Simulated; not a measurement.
Relaxed bulk TaSi$_{2}$:

Space group P6_222 (No. 180). a = 4.761 Å, b = 4.761 Å, c = 6.556 Å, α = 90.00°, β = 90.00°, γ = 120.00°
```
atom site symmetry x y z
  Ta    3d       222  0.5000  0.0000  0.5000
  Si    6j       ..2  0.1593  0.3185  0.5000
```

Miller indices refer to the conventional cell of P6_222 (No. 180), a = 4.761 Å, b = 4.761 Å, c = 6.556 Å, α = 90.00°, β = 90.00°, γ = 120.00°.

These are results of DFT PBEsol, scalar-relativistic, plane waves, PAW, not measurements. Cutoff 420 eV, Gaussian smearing of 0.10 eV, no spin polarisation. A dipole correction acts along the normal.

A relaxed slab with low-index faces, about a nanometre thick, has these properties:

- Surface energy (mean of both faces): 2.37 J/m²
- Work function: 5.13 eV (top), 4.58 eV (bottom)
- Dipole of the slab along +c, per cell: -0.11 e·Å

Task: Which low-index plane was cut, and which atoms end it?

Result: The (101) plane, with Si in the top plane and Si in the bottom one as cut, before relaxation. The planes from bottom to top: Si, TaSi, Ta, TaSi, Si, Si2, Si, TaSi, Ta, TaSi, Si, Si2, Si, TaSi, Ta, TaSi, Si, Si2, Si, TaSi, Ta, TaSi, Si, Si2.

Spin-orbit coupling is left out, which matters for the bands of heavy elements.

Timing: 4 of the runs behind this (inputs of 9 to 36 atoms) took 39 s to 32 min of wall time each, on 1 to 4 threads of Intel Xeon at 2.5 GHz (Skylake/Cascade Lake). The hosts were shared, so the times are rough. The program was a development build.
